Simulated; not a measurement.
ZnPt: how the free axis answers a strain

ZnPt, P4/mmm, a = 2.877 Å, c = 3.525 Å. The structure is a COD entry; whether it is the stable form wasn't checked. The program: PBE, PAW, 420 eV, Γ-centred 14×14×12 mesh on 2 atoms, Gaussian smearing 0.10 eV; no spin polarisation. Series: uniaxial strain along a, with b, c and atoms relaxed; x is the strain in per cent. y is the change of c in per cent of 3.525 Å.

| x (%) | y (%) |
| --- | --- |
| -3.0 | 2.28 |
| -2.0 | 1.48 |
| -1.0 | 0.73 |
| 0.0 | 0.00 |
| 1.0 | ? |
| 2.0 | -1.43 |
| 3.0 | -2.12 |

Q: Fit y = c1 x + c2 x² to the other rows, say what c1 measures, and predict the missing y.

A: Least squares on the rows shown. y = −0.7312 x + 0.008404 x². So −c1 = 0.731 is Poisson's ratio for this pair of axes, over the isotropic limit of 0.5, which a direction in an anisotropic crystal may pass. Along b the same runs (not shown) give -0.05: b grows with the strained axis. At x = 1.0 the fit asked for gives -0.72 %. The run gave -0.71 %, so the fit is 0.01 % too low, within twice the rms miss on the fitted rows (0.010 %).

Spin–orbit coupling is left out, which can shift energies with elements as heavy as these.

Wall times with 2 atoms in the input, where recorded: PBE single point, 6.2 s; PBE cell relaxation (6 runs), 98 s to 2.5 min each. They ran on one thread (processor not recorded). Each time covers all that its run computed. The program was a development build.
